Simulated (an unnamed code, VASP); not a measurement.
# One calculation of MgTe, two programs

```xyz
2
Lattice="0.0000 2.9876 2.9876 2.9876 0.0000 2.9876 2.9876 2.9876 0.0000" Properties=species:S:1:pos:R:3 pbc="T T T"
Mg    0.0000    0.0000    0.0000
Te    2.9876    2.9876    2.9876
```

The cell comes from a database or a generator and needn't be the stable form of this composition.

Alike in both runs: functional PBE; k mesh 10 × 10 × 10; occupations gaussian, width 0.02 eV; no spin polarisation.

The unnamed code relaxed the structure, and its values are those at the end. VASP's run is a single point on that final structure, the one shown.

|  | VASP | unnamed code |
| --- | --- | --- |
| version | VASP 6.6.1 | unnamed code |
| potentials or method | VASP PAW PBE potentials, release 64 (Mg, Te) | scalar-relativistic, plane waves, PAW |
| plane-wave cutoff (eV) | 520 | 420 |
| valence electrons in the cell | 8 | 26 |

The unnamed code gave:

```
gap on the k mesh at the Fermi level (eV) : 0.45
least direct gap on the mesh (eV)         : 2.10
pressure (GPa)                            : 0.0
```

Q: Which values does VASP return?

A: gap on the k mesh at the Fermi level (eV): 0.43; least direct gap on the mesh (eV): 2.09; pressure (GPa): -0.1.

The two sets of potentials don't hold the same shells in valence.

Caveats: spin-orbit coupling is left out, which moves the levels of the heavy elements. A k mesh can miss the band edges. PBE gaps usually lie below the measured ones, often by a third to a half.

Run times:

- unnamed code: 6.3 s of wall time on 2 threads of an Arm Neoverse V1, started by `dft run input.yaml --threads 2 --pin off --max-ram 5120MiB --backend cpu --events-out ev --progress --plain --runs-dir out`.

Each run was timed once on a host shared with other jobs, which can slow it. The unnamed code's time covers its whole relaxation, of 4 steps. The unnamed code was a development build.
